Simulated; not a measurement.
**Gradients in TaNO at several cell volumes**

Reference cell: a COD entry, its atoms then relaxed with PBE in this cell.

Space group P2_1/c (No. 14); a = 4.9900, b = 5.0500, c = 5.2000 Å, β = 99.80°.

```csv
site,Wyckoff,site symmetry,x,y,z
Ta,4e,1,0.2938,0.0457,0.2159
N,4e,1,0.4429,0.7559,0.4798
O,4e,1,0.0621,0.3258,0.3467
```

One atom of each set is listed.

The numbers come from a DFT calculation (PBE, plane waves and PAW (field gradients read without the response of the frozen cores, which leaves them typically 4 to 6 % off), scalar-relativistic, 420 eV cutoff, Γ-centred 4×4×4 k-points, Fermi–Dirac smearing 0.02 eV).

The cell is scaled uniformly, and the ions keep their fractional positions.

```json
{"V/V₀": "0.95", "Ta V_zz (η)": "-13.00 (0.75)", "N V_zz (η)": "1.23 (0.49)", "O V_zz (η)": "-2.63 (0.90)"}
{"V/V₀": "0.96", "Ta V_zz (η)": "-12.81 (0.75)", "N V_zz (η)": "1.21 (0.49)", "O V_zz (η)": "-2.71 (0.89)"}
{"V/V₀": "0.98", "Ta V_zz (η)": "?", "N V_zz (η)": "?", "O V_zz (η)": "?"}
{"V/V₀": "1.00", "Ta V_zz (η)": "-12.07 (0.77)", "N V_zz (η)": "1.15 (0.48)", "O V_zz (η)": "-3.04 (0.88)"}
{"V/V₀": "1.01", "Ta V_zz (η)": "-11.90 (0.78)", "N V_zz (η)": "1.14 (0.48)", "O V_zz (η)": "-3.12 (0.87)"}
```

Task: Fill in the row for V/V₀ = 0.98 (V_zz in 10²¹ V/m²).

Result: Ta: -12.43 (0.76), N: 1.18 (0.49), O: -2.88 (0.89). Worked for Ta: a power law through the other 4 rows, |V_zz| = 12.07 × (V/V₀)^-1.45, gives 12.43 at V/V₀ = 0.98, against 12.43 from the run (+0.0 %). Logarithmic slopes d ln|V_zz|/d ln V over the series: Ta -1.5, N -1.3, O 2.8. Point charges on a uniformly scaled lattice would give −1; charge that moves in the bonds makes the difference.

The atoms aren't relaxed in the scaled cells (forces up to 0.35 eV/Å): every bond scales with the cell, where a real crystal would keep its stiff bonds nearly fixed.

Without spin–orbit coupling the gradients at and beside Ta can be off by some per cent, at some sites by more.

Cost: 5 timed runs behind this (inputs of 12 atoms) took 13 to 53 s of wall time each (median 14 s), on one thread of Intel Xeon Platinum 8375C (Ice Lake). Launch command: `dft run input.yaml --threads 1 --pin off --max-ram 3072MiB --backend cpu --events-out ev --progress --plain --runs-dir out`. The hosts were shared, so the times are rough. The program was a development build.
